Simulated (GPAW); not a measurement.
# BeSe (F-43m) in GPAW: further runs

The runs below take BeSe through band structure, equation of state, with LDA, PBE, PBEsol.

Program: GPAW 26.7.0. These are calculated values, not measurements. Logs are shortened: lines on timing, memory, paths and dates and some standing lists are left out, and cuts for length are marked. The log counts tension as positive stress, the text compression.

## (1) The structure

The structure is cubic, space group F-43m (No. 216). The conventional cell has a = 5.070 Å, b = 5.070 Å, c = 5.070 Å, α = 90.00°, β = 90.00°, γ = 90.00°. Se (site symmetry -43m) has 4 Be at 2.20 Å as nearest neighbours. Be (site symmetry -43m) has 4 Se at 2.20 Å as nearest neighbours.

## (2) Band structure, LDA

Contents of run.py:

```python
from ase import Atoms
from ase.dft.bandgap import bandgap
from ase.io import write
from ase.units import GPa
from gpaw import GPAW, PW

atoms = Atoms(['Se', 'Be'],
              cell=[[0.0, 2.535, 2.535],
                    [2.535, 0.0, 2.535],
                    [2.535, 2.535, 0.0]],
              scaled_positions=[[0.75, 0.75, 0.75],
                                [0.0, 0.0, 0.0]],
              pbc=True)

calc = GPAW(mode=PW(800),
            xc='LDA',
            kpts={'size': (9, 9, 9), 'gamma': True},
            occupations={'name': 'fermi-dirac', 'width': 0.05},
            nbands=11,
            convergence={'density': 1e-05, 'energy': 1e-05},
            maxiter=150,
            txt='gpaw.txt')
atoms.calc = calc
energy = atoms.get_potential_energy()
forces = atoms.get_forces()
stress = atoms.get_stress()
calc.write('gs.gpw')
write('result.traj', atoms)
print(f'Energy: {energy:.6f} eV')
print('Forces (eV/A):')
print(forces.round(4))
print('Stress (GPa):', (stress / GPa).round(3))
print('Fermi level:', round(calc.get_fermi_level(), 4), 'eV')
print(f'Gap: {bandgap(calc)[0]:.4f} eV, direct: {bandgap(calc, direct=True)[0]:.4f} eV')

path = atoms.cell.bandpath('GXWKGLUWLK,UX', npoints=60, eps=1e-4)
bs_calc = calc.fixed_density(kpts=path, symmetry='off', nbands=20,
                             convergence={'bands': 'CBM+6.0', 'eigenstates': 1e-6}, txt='bands.txt')
bs = bs_calc.band_structure()
bs.write('bs.json')
print(f'Gap on the path: {bandgap(bs_calc)[0]:.4f} eV')
```

Potentials or basis: the program's PAW data sets (release 1.2.1) made for this functional, pw.

On the command line:

```
$ OMP_NUM_THREADS=1 python run.py
```

gpaw.txt:

```text
__  _  _
 | _ |_)|_||  |
 |__||  | ||/\| - 26.7.0

Input parameters:
  mode=PW(ecut=800.0),
  convergence={'density': 1e-05, 'energy': 1e-05},
  kpts=MonkhorstPack(size=(9, 9, 9), gamma=True),
  maxiter=150,
  nbands=11,
  occupations=Occupations(name='fermi-dirac', width=0.05),
  xc=XC(name='LDA')

Diagonalizing LCAO Hamiltonian
Converting LCAO to pw mode

                   Se

       Be

Atoms  # Å, Bohr magnetons
|   | symbol |        x |        y |        z |    initial magnetic moments |
|---|--------|----------|----------|----------|-----------------------------|
| 0 |     Se | 3.802500 | 3.802500 | 3.802500 | ( 0.0000,  0.0000,  0.0000) |
| 1 |     Be | 0.000000 | 0.000000 | 0.000000 | ( 0.0000,  0.0000,  0.0000) |

Unit cell  # Å
| periodic |        x |        y |        z |  lengths |    angles |
|----------|----------|----------|----------|----------|-----------|
|      yes | 0.000000 | 2.535000 | 2.535000 | 3.585031 | 60.000000 |
|      yes | 2.535000 | 0.000000 | 2.535000 | 3.585031 | 60.000000 |
|      yes | 2.535000 | 2.535000 | 0.000000 | 3.585031 | 60.000000 |

Number of symmetries: 24
Symmetry operations  # r_c * U_cc + t_c -> r_c
|    | kind |            matrix            |
|----|------|------------------------------|
|  0 |  E   |  1, 0, 0,  0, 1, 0,  0, 0, 1 |
|  1 |  σ   |  1, 0, 0,  0, 0, 1,  0, 1, 0 |
|  2 |  σ   |  1, 0,-1,  0, 1,-1,  0, 0,-1 |
|  3 |  C3  |  1, 0,-1,  0, 0,-1,  0, 1,-1 |
|  4 |  C3  |  1,-1, 0,  0,-1, 1,  0,-1, 0 |
|  5 |  σ   |  1,-1, 0,  0,-1, 0,  0,-1, 1 |
|  6 |  σ   |  0, 1, 0,  1, 0, 0,  0, 0, 1 |
|  7 |  C3  |  0, 1, 0,  0, 0, 1,  1, 0, 0 |
|  8 |  C2  |  0, 1,-1,  1, 0,-1,  0, 0,-1 |
|  9 |  S4  |  0, 1,-1,  0, 0,-1,  1, 0,-1 |
| 10 |  C3  |  0, 0, 1,  1, 0, 0,  0, 1, 0 |
| 11 |  σ   |  0, 0, 1,  0, 1, 0,  1, 0, 0 |
| 12 |  S4  |  0, 0,-1,  1, 0,-1,  0, 1,-1 |
| 13 |  C3  |  0, 0,-1,  0, 1,-1,  1, 0,-1 |
| 14 |  S4  |  0,-1, 1,  1,-1, 0,  0,-1, 0 |
| 15 |  C2  |  0,-1, 1,  0,-1, 0,  1,-1, 0 |
| 16 |  C3  |  0,-1, 0,  1,-1, 0,  0,-1, 1 |
| 17 |  S4  |  0,-1, 0,  0,-1, 1,  1,-1, 0 |
| 18 |  S4  | -1, 1, 0, -1, 0, 1, -1, 0, 0 |
| 19 |  C3  | -1, 1, 0, -1, 0, 0, -1, 0, 1 |
| 20 |  C3  | -1, 0, 1, -1, 1, 0, -1, 0, 0 |
| 21 |  S4  | -1, 0, 1, -1, 0, 0, -1, 1, 0 |
| 22 |  σ   | -1, 0, 0, -1, 1, 0, -1, 0, 1 |
| 23 |  C2  | -1, 0, 0, -1, 0, 1, -1, 1, 0 |

BZ-sampling:
  Number of BZ points: 729
  Number of IBZ points: 35

  Monkhorst-Pack size: [9, 9, 9]
  Monkhorst-Pack shift: [0, 0, 0]

K-points  # in reciprocal-cell coordinates
|     |                                coordinates |     weight |
|-----|--------------------------------------------|------------|
|   0 | (  0.00000000,   0.00000000,   0.00000000) | 0.00137174 |
|   1 | (  0.11111111,   0.11111111,   0.00000000) | 0.00823045 |
|   2 | (  0.11111111,   0.11111111,   0.11111111) | 0.01097394 |
|   3 | (  0.22222222,   0.11111111,   0.11111111) | 0.01646091 |
|   4 | (  0.22222222,   0.22222222,   0.00000000) | 0.00823045 |
|   5 | (  0.22222222,   0.22222222,   0.11111111) | 0.03292181 |
|   6 | (  0.22222222,   0.22222222,   0.22222222) | 0.01097394 |
|   7 | (  0.33333333,   0.22222222,   0.11111111) | 0.03292181 |
|   8 | (  0.33333333,   0.22222222,   0.22222222) | 0.03292181 |
|   9 | (  0.33333333,   0.33333333,  -0.33333333) | 0.01646091 |
| ... |                                            |            |
|  34 | (  0.44444444,   0.44444444,   0.44444444) | 0.01097394 |

Plane wave coefficients: 1695
Cutoff: 800.0 eV

Spin-components: 1 (collinear spins)
Bands:           11
Projectors:      8
Spin-degeneracy: 2
Datatype:        complex128

Parallelization:
  kpt:    1
  domain: 1
  band:   1

Density:
  Valence electrons: 8.0
  Components: 1
  Grid points: [24 24 24]
  Charge: 0.0  # |e|

Potential:
  Grid points: [24 24 24]

species:
  Se:
    name:    Selenium
    Z:       34.0
    valence: 6
    core:    28
    charge:  0.0  # [|e|]
    compensation charges:
      type: gauss
      rc: 0.27  # [Å]
      lmax: 2
    cutoffs:
      filter: 1.77  # [Å]
      core: 2.67  # [Å]
    projectors
    | kind |    occ | energy [eV] | rcut [Å] |
    |------|--------|-------------|----------|
    |   4s |  2.000 |     -17.472 |    0.847 |
    |   4p |  4.000 |      -6.656 |    1.005 |
    |    s |        |       9.739 |    0.847 |
    |    p |        |      20.555 |    1.005 |
    |    d |        |       0.000 |    0.847 |

    Using partial waves for Se as LCAO basis

  Be:
    name:    Beryllium
    Z:       4.0
    valence: 2
    core:    2
    charge:  0.0  # [|e|]
    compensation charges:
      type: gauss
      rc: 0.25  # [Å]
      lmax: 2
    cutoffs:
      filter: 1.42  # [Å]
      core: 1.84  # [Å]
    projectors
    | kind |    occ | energy [eV] | rcut [Å] |
    |------|--------|-------------|----------|
    |   2s |  2.000 |      -5.600 |    0.794 |
    |   2p |  0.000 |      -2.099 |    0.794 |
    |    s |        |      21.612 |    0.794 |

    Using partial waves for Be as LCAO basis

Reference energy: -66410.362087  # eV

eigensolver:
  PPCG
  Converge bands: occupied
  niter=2

density mixing:
  MSR1-Mixer
  Pratt-step length: 0.05
  Maximum mixing coefficient: 0.75
  Old densities: 10
  SVD Regularization: 0.005
  Good broyden scale: 1.0
  Trust region scale: 1.0
  Backstep threshold: 4.0
  History deletion threshold: 6.0
  Fourier metric: weight=20.0, sigma=0.015

occupation numbers:
  Fermi-Dirac:
    width: 0.0500  # eV

poisson solver:
  ecut: 6400.0  # eV

xc functional:
  name: None

convergence criteria:
[... 6 lines left out ...]
|iter     | |      energy | eigst |  dens |
|---------|-|-------------|-------|-------|
|iter:   1| |  -10.158913 | -0.22 |       |
|iter:   2| |  -10.139909 | -2.37 | -0.94 |
|iter:   3| |   -9.999708 | -2.32 | -0.97 |
|iter:   4| |   -9.995989 | -3.25 | -1.59 |
|iter:   5| |   -9.995925 | -4.50 | -2.25 |
|iter:   6| |   -9.995927c| -5.63 | -3.64 |
|iter:   7| |   -9.995927c| -6.75 | -4.05 |
|iter:   8| |   -9.995927c| -7.58c| -4.71 |
|iter:   9| |   -9.995927c| -7.97c| -5.43c|

Converged in 9 steps
Energy contributions relative to reference atoms: (reference = -66410.362087)

Energy contributions:
  Kinetic:          17.539844
  Coulomb:         -15.634503
  Zero:             -0.041448
  External:          0.000000
  Xc:              -11.859820
  Entropy:          -0.000000
  Spinorbit:         0.000000
  ----------------------------
  Free energy:      -9.995927
  Extrapolated:     -9.995927

dipole moment: (-1.278371, -1.278371, -1.278371)  # |e|*Ang

Fermi level: 6.538
Eigenvalues  # (at kpt = [0.000, 0.000, 0.000])
| band index |      eig [eV] | occ [0-2] |
|------------|---------------|-----------|
|          0 |        -8.976 |     2.000 |
|          1 |         5.153 |     2.000 |
|          2 |         5.153 |     2.000 |
|          3 |         5.153 |     2.000 |
|          4 |         9.644 |     0.000 |
|          5 |        10.097 |     0.000 |
|          6 |        10.097 |     0.000 |
|          7 |        10.097 |     0.000 |
|          8 |        17.301 |     0.000 |
|          9 |        17.936 |     0.000 |
|         10 |        17.943 |     0.000 |

Gap: 2.468 eV
Transition (v -> c):
  (s=0, k=0, n=3, [0.00, 0.00, 0.00]) -> (s=0, k=30, n=4, [0.44, 0.44, 0.00])
Direct/indirect transitions are different
Direct gap: 4.491 eV
Transition at: (s=0, k=0, n=3, [0.00, 0.00, 0.00])

Forces  # eV/Ang
|       x |        y |        z |
|---------|----------|----------|
| 0.00000 | -0.00000 | -0.00000 |  # Se   0
| 0.00000 | -0.00000 | -0.00000 |  # Be   1

Stress tensor  # eV/Ang^3
|         x |         y |         z |
|-----------|-----------|-----------|
| -0.006669 |  0.000000 |  0.000000 |
|  0.000000 | -0.006669 |  0.000000 |
|  0.000000 |  0.000000 | -0.006669 |

# Writing to gs.gpw (mode='')
```

Run time: 25 s. Hardware: 1 thread of Arm Neoverse V2, shared host; peak memory 0.22 GiB.

What came out:

| Property | Result |
| --- | --- |
| Free energy | -9.9959 eV |
| Pressure | 1.1 GPa |
| Band gap on the k mesh | 2.47 eV, indirect (least direct gap 4.49 eV) |
| Band gap along the path | 2.38 eV, indirect (least direct gap 4.49 eV) |

Levels at the corners of the path, in eV from the valence-band top:
```tsv
point	band 1	band 2	band 3	band 4	band 5	band 6	band 7	band 8
Γ	-14.13	0.00	0.00	0.00	4.49	4.94	4.94	4.94
X	-12.19	-5.30	-2.83	-2.83	2.38	4.14	11.95	11.95
W	-12.15	-4.56	-4.08	-3.55	6.09	7.17	7.28	8.29
K	-12.20	-4.84	-4.31	-2.37	3.60	6.84	9.85	10.24
Γ	-14.13	0.00	0.00	0.00	4.49	4.94	4.94	4.94
L	-12.68	-6.01	-1.15	-1.15	4.41	5.92	5.92	9.92
U	-12.20	-4.84	-4.31	-2.37	3.60	6.84	9.85	10.24
W	-12.15	-4.56	-4.08	-3.55	6.09	7.17	7.28	8.29
L	-12.68	-6.01	-1.15	-1.15	4.41	5.92	5.92	9.92
K	-12.20	-4.84	-4.31	-2.37	3.60	6.84	9.85	10.24
U	-12.20	-4.84	-4.31	-2.37	3.60	6.84	9.85	10.24
X	-12.19	-5.30	-2.83	-2.83	2.38	4.14	11.95	11.95
```

Caveat: the mesh misses the band edges, which the band path finds closer together. A hybrid or GW would open this gap; LDA tends to underestimate it.

(Continued in part 2 of 2.)
